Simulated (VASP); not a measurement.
# HoAs (Fm-3m) in VASP: notebook, part 5 of 6

VASP 6.6.1. The steps go on from the part before.

### Step 49. Equation of state, PBE, collinear spin, ferromagnetic start, 23.28 Å³/atom

File INCAR:

```
SYSTEM = HoAs
PREC = Accurate
ENCUT = 460
EDIFF = 1E-6
ISMEAR = 0
SIGMA = 0.05
LREAL = Auto
LASPH = .TRUE.
NELM = 100
ALGO = Normal
ISIF = 2
LWAVE = .FALSE.
LCHARG = .FALSE.
ISPIN = 2
MAGMOM = 4 0
LORBIT = 11
LMAXMIX = 6
GGA = PE
ADDGRID = .FALSE.
```

File KPOINTS:

```
Automatic mesh
0
G
  5 5 5
  0 0 0
```

File POSCAR:

```
HoAs
1.0
    0.0000000000      2.8553616442      2.8553616442
    2.8553616442      0.0000000000      2.8553616442
    2.8553616442      2.8553616442      0.0000000000
Ho As
1 1
Direct
    0.5000000000      0.5000000000      0.5000000000
    0.0000000000      0.0000000000      0.0000000000
```

Command:

```console
> cat potpaw_PBE.64/Ho/POTCAR potpaw_PBE.64/As/POTCAR > POTCAR
> mpirun -np 1 vasp_std > vasp.out
```

Wall time 82 s (1 thread of Intel Xeon 6975P-C (Granite Rapids), shared host); peak memory 0.18 GiB.

These settings aren't checked as converged: the numbers below hold their error.

Results:

| Property | Result |
| --- | --- |
| Free energy | -13.9457 eV |
| Pressure | 4.8 GPa |
| Band gap on the k mesh | none (metal or under the smearing width) |
| Net moment | 3.92 μB per cell |
| Site moments | Ho +3.75; As +0.02 μB |
| Valence electrons inside the program's atomic spheres | Ho 18.47; As 2.90 |

Caveat: the k mesh is coarse (spacing up to 0.38 Å⁻¹), so the values aren't converged; the magnetic or orbital state may not be the lowest; spin-orbit coupling is left out, which moves the levels of the heavy elements; without U or exact exchange the f levels are misplaced, which can close gaps and shift moments and volumes.

### Step 50. Equation of state, PBE, collinear spin, ferromagnetic start, 24.72 Å³/atom

INCAR is that of step 49.

KPOINTS is that of step 49.

File POSCAR:

```
HoAs
1.0
    0.0000000000      2.9130612634      2.9130612634
    2.9130612634      0.0000000000      2.9130612634
    2.9130612634      2.9130612634      0.0000000000
Ho As
1 1
Direct
    0.5000000000      0.5000000000      0.5000000000
    0.0000000000      0.0000000000      0.0000000000
```

Command:

```console
> cat potpaw_PBE.64/Ho/POTCAR potpaw_PBE.64/As/POTCAR > POTCAR
> mpirun -np 1 vasp_std > vasp.out
```

It took 1.8 min on 1 thread of Intel Xeon 6975P-C (Granite Rapids), shared host; peak memory 0.2 GiB.

These settings aren't checked as converged: the numbers below hold their error.

Results:

```
Free energy                                           : -14.0007 eV
Pressure                                              : 0.6 GPa
Band gap on the k mesh                                : none (metal or under the smearing width)
Net moment                                            : 3.88 μB per cell
Site moments                                          : Ho +3.71; As +0.02 μB
Valence electrons inside the program's atomic spheres : Ho 18.44; As 2.87
```

Caveat: the k mesh is coarse (spacing up to 0.37 Å⁻¹), so the values aren't converged; the magnetic or orbital state may not be the lowest; spin-orbit coupling is left out, which moves the levels of the heavy elements; without U or exact exchange the f levels are misplaced, which can close gaps and shift moments and volumes.

### Step 51. Equation of state, PBE, collinear spin, ferromagnetic start, 23.28 Å³/atom

INCAR, as its differences from that of step 50:

```diff
@@ -3,6 +3,6 @@
 ENCUT = 460
-EDIFF = 1E-6
+EDIFF = 0.01
 ISMEAR = 0
 SIGMA = 0.05
-LREAL = Auto
+LREAL = .FALSE.
 LASPH = .TRUE.
```

KPOINTS is that of step 50.

File POSCAR:

```
HoAs
1.0
    0.0000000000      2.8553616442      2.8553616442
    2.8553616442      0.0000000000      2.8553616442
    2.8553616442      2.8553616442      0.0000000000
Ho As
1 1
Direct
    0.5000000000      0.5000000000      0.5000000000
    0.0000000000      0.0000000000      0.0000000000
```

Potentials or basis: VASP PAW PBE potentials, release 64 (Ho, As).

Command:

```console
> cat potpaw_PBE.64/Ho/POTCAR potpaw_PBE.64/As/POTCAR > POTCAR
> mpirun -np 1 vasp_std > vasp.out
```

Run time: 31 s. Hardware: 1 thread of Intel Xeon 6975P-C (Granite Rapids), shared host; peak memory 0.17 GiB.

These settings aren't checked as converged: the numbers below hold their error.

Results:

| Property | Result |
| --- | --- |
| Free energy | -13.9616 eV |
| Pressure | 16.9 GPa |
| Band gap on the k mesh | none (metal or under the smearing width) |
| Net moment | 3.90 μB per cell |
| Site moments | Ho +3.61; As +0.02 μB |
| Valence electrons inside the program's atomic spheres | Ho 18.58; As 2.87 |

Caveat: the k mesh is coarse (spacing up to 0.38 Å⁻¹), so the values aren't converged; the magnetic or orbital state may not be the lowest; spin-orbit coupling is left out, which moves the levels of the heavy elements; without U or exact exchange the f levels are misplaced, which can close gaps and shift moments and volumes.

### Step 52. Equation of state, PBE, collinear spin, ferromagnetic start, 24.72 Å³/atom

INCAR is that of step 51.

KPOINTS is that of step 51.

File POSCAR:

```
HoAs
1.0
    0.0000000000      2.9130612634      2.9130612634
    2.9130612634      0.0000000000      2.9130612634
    2.9130612634      2.9130612634      0.0000000000
Ho As
1 1
Direct
    0.5000000000      0.5000000000      0.5000000000
    0.0000000000      0.0000000000      0.0000000000
```

Command:

```console
> cat potpaw_PBE.64/Ho/POTCAR potpaw_PBE.64/As/POTCAR > POTCAR
> mpirun -np 1 vasp_std > vasp.out
```

Run time: 21 s. Hardware: 1 thread of Intel Xeon 6975P-C (Granite Rapids), shared host; peak memory 0.19 GiB.

The run converged, but some of its settings lie outside the range that counts as converged, so its numbers aren't taken as properties of the crystal.

Results:

* Free energy: -14.1355 eV
* Pressure: 5.7 GPa
* Band gap on the k mesh: none (metal or under the smearing width)
* Net moment: 3.68 μB per cell
* Site moments: Ho +3.89; As -0.01 μB
* Valence electrons inside the program's atomic spheres: Ho 18.22; As 3.00

Caveat: the k mesh is coarse (spacing up to 0.37 Å⁻¹), so the values aren't converged; the magnetic or orbital state may not be the lowest; spin-orbit coupling is left out, which moves the levels of the heavy elements; without U or exact exchange the f levels are misplaced, which can close gaps and shift moments and volumes.

### Step 53. Equation of state, PBE, collinear spin, ferromagnetic start, 23.28 Å³/atom

INCAR, as its differences from that of step 52:

```diff
@@ -3,3 +3,3 @@
 ENCUT = 460
-EDIFF = 0.01
+EDIFF = 0.001
 ISMEAR = 0
```

KPOINTS is that of step 52.

File POSCAR:

```
HoAs
1.0
    0.0000000000      2.8553616442      2.8553616442
    2.8553616442      0.0000000000      2.8553616442
    2.8553616442      2.8553616442      0.0000000000
Ho As
1 1
Direct
    0.5000000000      0.5000000000      0.5000000000
    0.0000000000      0.0000000000      0.0000000000
```

Command:

```console
> cat potpaw_PBE.64/Ho/POTCAR potpaw_PBE.64/As/POTCAR > POTCAR
> mpirun -np 1 vasp_std > vasp.out
```

It took 24 s on 1 thread of Intel Xeon 6975P-C (Granite Rapids), shared host; peak memory 0.16 GiB.

The run converged, but some of its settings lie outside the range that counts as converged, so its numbers aren't taken as properties of the crystal.

What came out:

| Quantity | Value |
| --- | --- |
| Free energy | -13.9110 eV |
| Pressure | 14.5 GPa |
| Band gap on the k mesh | none (metal or under the smearing width) |
| Net moment | 3.83 μB per cell |
| Site moments | Ho +3.64; As +0.01 μB |
| Valence electrons inside the program's atomic spheres | Ho 18.54; As 2.90 |

Caveat: the k mesh is coarse (spacing up to 0.38 Å⁻¹), so the values aren't converged; the magnetic or orbital state may not be the lowest; spin-orbit coupling is left out, which moves the levels of the heavy elements; without U or exact exchange the f levels are misplaced, which can close gaps and shift moments and volumes.

### Step 54. Equation of state, PBE, collinear spin, ferromagnetic start, 24.72 Å³/atom

INCAR is that of step 53.

KPOINTS is that of step 53.

File POSCAR:

```
HoAs
1.0
    0.0000000000      2.9130612634      2.9130612634
    2.9130612634      0.0000000000      2.9130612634
    2.9130612634      2.9130612634      0.0000000000
Ho As
1 1
Direct
    0.5000000000      0.5000000000      0.5000000000
    0.0000000000      0.0000000000      0.0000000000
```

Potentials or basis: VASP PAW PBE potentials, release 64 (Ho, As).

Command:

```console
> cat potpaw_PBE.64/Ho/POTCAR potpaw_PBE.64/As/POTCAR > POTCAR
> mpirun -np 1 vasp_std > vasp.out
```

It took 61 s on 1 thread of Intel Xeon 6975P-C (Granite Rapids), shared host; peak memory 0.19 GiB.

These settings aren't checked as converged: the numbers below hold their error.

Results:

- Free energy: -13.9982 eV
- Pressure: -4.2 GPa
- Band gap on the k mesh: none (metal or under the smearing width)
- Net moment: 3.85 μB per cell
- Site moments: Ho +3.78; As +0.04 μB
- Valence electrons inside the program's atomic spheres: Ho 18.37; As 2.91

Caveat: the k mesh is coarse (spacing up to 0.37 Å⁻¹), so the values aren't converged; the magnetic or orbital state may not be the lowest; spin-orbit coupling is left out, which moves the levels of the heavy elements; without U or exact exchange the f levels are misplaced, which can close gaps and shift moments and volumes.

### Step 55. Equation of state, PBE, collinear spin, ferromagnetic start, 23.28 Å³/atom

INCAR, as its differences from that of step 54:

```diff
@@ -3,3 +3,3 @@
 ENCUT = 460
-EDIFF = 0.001
+EDIFF = 1E-4
 ISMEAR = 0
```

KPOINTS is that of step 54.

File POSCAR:

```
HoAs
1.0
    0.0000000000      2.8553616442      2.8553616442
    2.8553616442      0.0000000000      2.8553616442
    2.8553616442      2.8553616442      0.0000000000
Ho As
1 1
Direct
    0.5000000000      0.5000000000      0.5000000000
    0.0000000000      0.0000000000      0.0000000000
```

Command:

```console
> cat potpaw_PBE.64/Ho/POTCAR potpaw_PBE.64/As/POTCAR > POTCAR
> mpirun -np 1 vasp_std > vasp.out
```

Wall time 40 s (1 thread of Intel Xeon 6975P-C (Granite Rapids), shared host); peak memory 0.17 GiB.

These settings aren't checked as converged: the numbers below hold their error.

What came out:

- Free energy: -13.9455 eV
- Pressure: 4.6 GPa
- Band gap on the k mesh: none (metal or under the smearing width)
- Net moment: 3.90 μB per cell
- Site moments: Ho +3.75; As +0.02 μB
- Valence electrons inside the program's atomic spheres: Ho 18.46; As 2.91

Caveat: the k mesh is coarse (spacing up to 0.38 Å⁻¹), so the values aren't converged; the magnetic or orbital state may not be the lowest; spin-orbit coupling is left out, which moves the levels of the heavy elements; without U or exact exchange the f levels are misplaced, which can close gaps and shift moments and volumes.

### Step 56. Equation of state, PBE, collinear spin, ferromagnetic start, 24.72 Å³/atom

INCAR is that of step 55.

KPOINTS is that of step 55.

File POSCAR:

```
HoAs
1.0
    0.0000000000      2.9130612634      2.9130612634
    2.9130612634      0.0000000000      2.9130612634
    2.9130612634      2.9130612634      0.0000000000
Ho As
1 1
Direct
    0.5000000000      0.5000000000      0.5000000000
    0.0000000000      0.0000000000      0.0000000000
```

Command:

```console
> cat potpaw_PBE.64/Ho/POTCAR potpaw_PBE.64/As/POTCAR > POTCAR
> mpirun -np 1 vasp_std > vasp.out
```

Run time: 75 s. Hardware: 1 thread of Intel Xeon 6975P-C (Granite Rapids), shared host; peak memory 0.22 GiB.

The run converged, but some of its settings lie outside the range that counts as converged, so its numbers aren't taken as properties of the crystal.

What came out:

- Free energy: -14.0028 eV
- Pressure: -1.6 GPa
- Band gap on the k mesh: none (metal or under the smearing width)
- Net moment: 3.87 μB per cell
- Site moments: Ho +3.76; As +0.03 μB
- Valence electrons inside the program's atomic spheres: Ho 18.40; As 2.88

Caveat: the k mesh is coarse (spacing up to 0.37 Å⁻¹), so the values aren't converged; the magnetic or orbital state may not be the lowest; spin-orbit coupling is left out, which moves the levels of the heavy elements; without U or exact exchange the f levels are misplaced, which can close gaps and shift moments and volumes.

### Step 57. Equation of state, PBE, collinear spin, ferromagnetic start, 23.28 Å³/atom

INCAR, as its differences from that of step 56:

```diff
@@ -3,3 +3,3 @@
 ENCUT = 460
-EDIFF = 1E-4
+EDIFF = 1E-5
 ISMEAR = 0
```

KPOINTS is that of step 56.

File POSCAR:

```
HoAs
1.0
    0.0000000000      2.8553616442      2.8553616442
    2.8553616442      0.0000000000      2.8553616442
    2.8553616442      2.8553616442      0.0000000000
Ho As
1 1
Direct
    0.5000000000      0.5000000000      0.5000000000
    0.0000000000      0.0000000000      0.0000000000
```

Potentials or basis: VASP PAW PBE potentials, release 64 (Ho, As).

Command:

```console
> cat potpaw_PBE.64/Ho/POTCAR potpaw_PBE.64/As/POTCAR > POTCAR
> mpirun -np 1 vasp_std > vasp.out
```

Wall time 44 s (1 thread of Intel Xeon 6975P-C (Granite Rapids), shared host); peak memory 0.18 GiB.

These settings aren't checked as converged: the numbers below hold their error.

Results:

| Item | Value |
| --- | --- |
| Free energy | -13.9456 eV |
| Pressure | 4.9 GPa |
| Band gap on the k mesh | none (metal or under the smearing width) |
| Net moment | 3.92 μB per cell |
| Site moments | Ho +3.75; As +0.01 μB |
| Valence electrons inside the program's atomic spheres | Ho 18.47; As 2.90 |

Caveat: the k mesh is coarse (spacing up to 0.38 Å⁻¹), so the values aren't converged; the magnetic or orbital state may not be the lowest; spin-orbit coupling is left out, which moves the levels of the heavy elements; without U or exact exchange the f levels are misplaced, which can close gaps and shift moments and volumes.

### Step 58. Equation of state, PBE, collinear spin, ferromagnetic start, 24.72 Å³/atom

INCAR is that of step 57.

KPOINTS is that of step 57.

File POSCAR:

```
HoAs
1.0
    0.0000000000      2.9130612634      2.9130612634
    2.9130612634      0.0000000000      2.9130612634
    2.9130612634      2.9130612634      0.0000000000
Ho As
1 1
Direct
    0.5000000000      0.5000000000      0.5000000000
    0.0000000000      0.0000000000      0.0000000000
```

Command:

```console
> cat potpaw_PBE.64/Ho/POTCAR potpaw_PBE.64/As/POTCAR > POTCAR
> mpirun -np 1 vasp_std > vasp.out
```

It took 1.7 min on 1 thread of Intel Xeon 6975P-C (Granite Rapids), shared host; peak memory 0.2 GiB.

These settings aren't checked as converged: the numbers below hold their error.

Results:

```
Free energy                                           : -14.0005 eV
Pressure                                              : 0.3 GPa
Band gap on the k mesh                                : none (metal or under the smearing width)
Net moment                                            : 3.88 μB per cell
Site moments                                          : Ho +3.72; As +0.03 μB
Valence electrons inside the program's atomic spheres : Ho 18.43; As 2.87
```

Caveat: the k mesh is coarse (spacing up to 0.37 Å⁻¹), so the values aren't converged; the magnetic or orbital state may not be the lowest; spin-orbit coupling is left out, which moves the levels of the heavy elements; without U or exact exchange the f levels are misplaced, which can close gaps and shift moments and volumes.

### Step 59. Equation of state, PBE, collinear spin, ferromagnetic start, 23.28 Å³/atom

INCAR, as its differences from that of step 58:

```diff
@@ -3,3 +3,3 @@
 ENCUT = 460
-EDIFF = 1E-5
+EDIFF = 1E-6
 ISMEAR = 0
@@ -18,2 +18,2 @@
 GGA = PE
-ADDGRID = .FALSE.
+ADDGRID = .TRUE.
```

KPOINTS is that of step 58.

File POSCAR:

```
HoAs
1.0
    0.0000000000      2.8553616442      2.8553616442
    2.8553616442      0.0000000000      2.8553616442
    2.8553616442      2.8553616442      0.0000000000
Ho As
1 1
Direct
    0.5000000000      0.5000000000      0.5000000000
    0.0000000000      0.0000000000      0.0000000000
```

Command:

```console
> cat potpaw_PBE.64/Ho/POTCAR potpaw_PBE.64/As/POTCAR > POTCAR
> mpirun -np 1 vasp_std > vasp.out
```

It took 86 s on 1 thread of Intel Xeon 6975P-C (Granite Rapids), shared host; peak memory 0.27 GiB.

These settings aren't checked as converged: the numbers below hold their error.

What came out:

```
Free energy                                           : -13.9456 eV
Pressure                                              : 4.9 GPa
Band gap on the k mesh                                : none (metal or under the smearing width)
Net moment                                            : 3.92 μB per cell
Site moments                                          : Ho +3.75; As +0.02 μB
Valence electrons inside the program's atomic spheres : Ho 18.47; As 2.90
```

Caveat: the k mesh is coarse (spacing up to 0.38 Å⁻¹), so the values aren't converged; the magnetic or orbital state may not be the lowest; spin-orbit coupling is left out, which moves the levels of the heavy elements; without U or exact exchange the f levels are misplaced, which can close gaps and shift moments and volumes.

### Step 60. Equation of state, PBE, collinear spin, ferromagnetic start, 24.72 Å³/atom

INCAR is that of step 59.

KPOINTS is that of step 59.

File POSCAR:

```
HoAs
1.0
    0.0000000000      2.9130612634      2.9130612634
    2.9130612634      0.0000000000      2.9130612634
    2.9130612634      2.9130612634      0.0000000000
Ho As
1 1
Direct
    0.5000000000      0.5000000000      0.5000000000
    0.0000000000      0.0000000000      0.0000000000
```

Potentials or basis: VASP PAW PBE potentials, release 64 (Ho, As).

Command:

```console
> cat potpaw_PBE.64/Ho/POTCAR potpaw_PBE.64/As/POTCAR > POTCAR
> mpirun -np 1 vasp_std > vasp.out
```

It took 2.3 min on 1 thread of Intel Xeon 6975P-C (Granite Rapids), shared host; peak memory 0.3 GiB.

These settings aren't checked as converged: the numbers below hold their error.

What came out:

```yaml
Free_energy: -14.0005 eV
Pressure: 0.7 GPa
Band_gap_on_the_k_mesh: none (metal or under the smearing width)
Net_moment: 3.88 μB per cell
Site_moments: Ho +3.71; As +0.02 μB
Valence_electrons_inside_the_program's_atomic_spheres: Ho 18.44; As 2.87
```

Caveat: the k mesh is coarse (spacing up to 0.37 Å⁻¹), so the values aren't converged; the magnetic or orbital state may not be the lowest; spin-orbit coupling is left out, which moves the levels of the heavy elements; without U or exact exchange the f levels are misplaced, which can close gaps and shift moments and volumes.

### Step 61. Equation of state, PBE, collinear spin, ferromagnetic start, 23.28 Å³/atom

INCAR, as its differences from that of step 60:

```diff
@@ -7,3 +7,3 @@
 LREAL = .FALSE.
-LASPH = .TRUE.
+LASPH = .FALSE.
 NELM = 100
@@ -18,2 +18,2 @@
 GGA = PE
-ADDGRID = .TRUE.
+ADDGRID = .FALSE.
```

KPOINTS is that of step 60.

File POSCAR:

```
HoAs
1.0
    0.0000000000      2.8553616442      2.8553616442
    2.8553616442      0.0000000000      2.8553616442
    2.8553616442      2.8553616442      0.0000000000
Ho As
1 1
Direct
    0.5000000000      0.5000000000      0.5000000000
    0.0000000000      0.0000000000      0.0000000000
```

Command:

```console
> cat potpaw_PBE.64/Ho/POTCAR potpaw_PBE.64/As/POTCAR > POTCAR
> mpirun -np 1 vasp_std > vasp.out
```

It took 36 s on 1 thread of Intel Xeon 6975P-C (Granite Rapids), shared host; peak memory 0.17 GiB.

These settings aren't checked as converged: the numbers below hold their error.

Results:

| Property | Result |
| --- | --- |
| Free energy | -13.4509 eV |
| Pressure | 5.2 GPa |
| Band gap on the k mesh | none (metal or under the smearing width) |
| Net moment | 3.83 μB per cell |
| Site moments | Ho +3.69; As +0.01 μB |
| Valence electrons inside the program's atomic spheres | Ho 18.50; As 2.90 |

Caveat: the k mesh is coarse (spacing up to 0.38 Å⁻¹), so the values aren't converged; the magnetic or orbital state may not be the lowest; spin-orbit coupling is left out, which moves the levels of the heavy elements; without U or exact exchange the f levels are misplaced, which can close gaps and shift moments and volumes.

### Step 62. Equation of state, PBE, collinear spin, ferromagnetic start, 24.72 Å³/atom

INCAR is that of step 61.

KPOINTS is that of step 61.

File POSCAR:

```
HoAs
1.0
    0.0000000000      2.9130612634      2.9130612634
    2.9130612634      0.0000000000      2.9130612634
    2.9130612634      2.9130612634      0.0000000000
Ho As
1 1
Direct
    0.5000000000      0.5000000000      0.5000000000
    0.0000000000      0.0000000000      0.0000000000
```

Command:

```console
> cat potpaw_PBE.64/Ho/POTCAR potpaw_PBE.64/As/POTCAR > POTCAR
> mpirun -np 1 vasp_std > vasp.out
```

It took 49 s on 1 thread of Intel Xeon 6975P-C (Granite Rapids), shared host; peak memory 0.19 GiB.

The run converged, but some of its settings lie outside the range that counts as converged, so its numbers aren't taken as properties of the crystal.

Results:

| Item | Value |
| --- | --- |
| Free energy | -13.5075 eV |
| Pressure | 0.7 GPa |
| Band gap on the k mesh | none (metal or under the smearing width) |
| Net moment | 3.80 μB per cell |
| Site moments | Ho +3.67; As +0.02 μB |
| Valence electrons inside the program's atomic spheres | Ho 18.46; As 2.87 |

Caveat: the k mesh is coarse (spacing up to 0.37 Å⁻¹), so the values aren't converged; the magnetic or orbital state may not be the lowest; spin-orbit coupling is left out, which moves the levels of the heavy elements; without U or exact exchange the f levels are misplaced, which can close gaps and shift moments and volumes.

(Continued in part 6 of 6.)
